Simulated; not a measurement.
Below is a relaxed structure of TiNi. It was relaxed at this level from a cell as deposited in COD.

The calculation used DFT PBE, scalar-relativistic, plane waves, PAW. Cutoff 420 eV, Γ-centred mesh, Gaussian smearing, collinear spin.

```cif
data_structure
_symmetry_space_group_name_H-M 'P 1'
_symmetry_Int_Tables_number 1
_cell_length_a 3.0106
_cell_length_b 3.0106
_cell_length_c 3.0106
_cell_angle_alpha 90.000
_cell_angle_beta 90.000
_cell_angle_gamma 90.000
_cell_volume 27.29
loop_
_atom_site_label
_atom_site_type_symbol
_atom_site_fract_x
_atom_site_fract_y
_atom_site_fract_z
_atom_site_occupancy
Ti1 Ti 0.50000 0.50000 0.50000 1
Ni1 Ni 0.00000 0.00000 0.00000 1
```

Formation energies are uncorrected and refer to the elements' standard structures at the same level.

Q: What space group does it have?

A: Pm-3m (No. 221), the caesium chloride type. Conventional cell: a = 3.011 Å. Ti has 8 Ni at 2.61 Å and 6 Ti at 3.01 Å; around Ni lie 8 Ti at 2.61 Å and 6 Ni at 3.01 Å.

Q: What is its formation energy per atom?

A: −0.36 eV/atom.

Q: Is it a metal?

A: Yes, bands cross the Fermi level on the 18×18×18 mesh.

Q: Which magnetic moments does it keep?

A: 0.00 μB per atom net, the space between the atoms included; by site: all under 0.1 μB.

The last run used collinear spin, an 18×18×18 mesh for its 2-atom cell and Gaussian smearing of 0.10 eV. A structure relaxed within its symmetry needn't be a true minimum. Another cell of TiNi relaxed alike but without spin, in Pmma (a Materials Project cell), lies 29 meV/atom lower, so this cell isn't the stable form at this level.

Wall-clock times, where recorded: PBE single point (2 atoms), 3 s; PBE cell relaxation (2 runs, 2 to 4 atoms), 51 s to 3.6 min each. They ran on one thread of Arm Neoverse V2. Launch command: `dft run input.yaml --threads 1 --pin off --max-ram 2560MiB --backend cpu --events-out ev --progress --plain --runs-dir out`. Each time covers all that its run computed. The hosts were shared with other jobs. The program was a development build.
